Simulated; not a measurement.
## Y on an Al site in AlN, calculated

Computed with a plane-wave PAW code (scalar-relativistic, PAW set soft_2): PBE, no spin polarisation, 420 eV cutoff, k-mesh 2×2×2 shifted by half a step.

The relaxed host crystal (Kohn–Sham gap 4.03 eV):

```
CELL_PARAMETERS angstrom
3.13020 0.00000 0.00000
-1.56510 2.71084 0.00000
0.00000 0.00000 5.01802
ATOMIC_POSITIONS crystal
Al 0.66667 0.33333 0.49923
Al 0.33333 0.66667 0.99923
N 0.66667 0.33333 0.88077
N 0.33333 0.66667 0.38077
```

Supercell of 36 atoms, rows of the matrix [[-2,-1,1],[1,-1,1],[1,2,1]] times the cell vectors; Y on an Al site at (0.667, 0.333, 0.499) in fractions of the cell above. Atoms are relaxed at the host's cell.

Q: How does the lattice relax around the defect, and where do the electrons go?

A: Distances from the Y atom (Å), by shell of the perfect crystal:

```
shell  perfect crystal    relaxed, charge 0
  4 N             1.91  2.16 (2.15 to 2.20)
 6 Al             3.09  3.16 (3.13 to 3.20)
  1 N             3.10                 3.01
 6 Al             3.13                 3.17
```

```json
{"charge": "0", "gap of the cell on the mesh (eV)": "4.70", "carriers": "none in the bands"}
```

On this mesh the host's own supercell has a gap of 5.22 eV.

Formation energy of the neutral defect: 1.51 eV, taking atoms from and to the elements' standard states (no corrections for gases), so it belongs to those chemical potentials alone.

Caveats: semilocal functionals make gaps too small, which shifts levels too; small supercell, so energies and levels can be off by tenths of an eV; the atoms kept the symmetry of the start, so a distorted state could lie lower.

Yttrium replaces aluminium as an isovalent cation: both are trivalent, so the neutral defect leaves no carriers in the bands. The main response is one of size. The four nearest N atoms move outward from 1.91 to about 2.16 Å, while the surrounding Al shells shift much less, which suggests that bond bending near the defect absorbs much of the misfit. The N atom at 3.10 Å breaks the outward pattern by moving in to 3.01 Å. This may hint at yttrium's preference for higher coordination, as in its rocksalt nitride, but the contact is far too long for a regular Y–N bond.

The positive formation energy probably reflects this misfit and the unfavourable tetrahedral site. The gap on the mesh falls from 5.22 to 4.70 eV, perhaps through empty Y 4d states mixing into the conduction band or through local strain, which the gap alone cannot separate. A solubility limit would require equilibrium with competing phases such as YN, rather than with elemental yttrium.

Timing: 4 of the runs behind this (inputs of 4 to 36 atoms) took 1.1 to 13 s of wall time each, on 8 threads of Arm Neoverse V1. Of these: PBE cell relaxation (4 atoms), 1.7 s; PBE single point (36 atoms), 2.3 s; PBE relaxation (36 atoms), 13 s. Launch command: `dft run input.yaml --threads 8 --pin off --max-ram 16384MiB --backend cpu --events-out ev --progress --plain --runs-dir out`. The times give a sense of scale, and aren't a controlled comparison. The machines were shared with other jobs. The program was a development build.
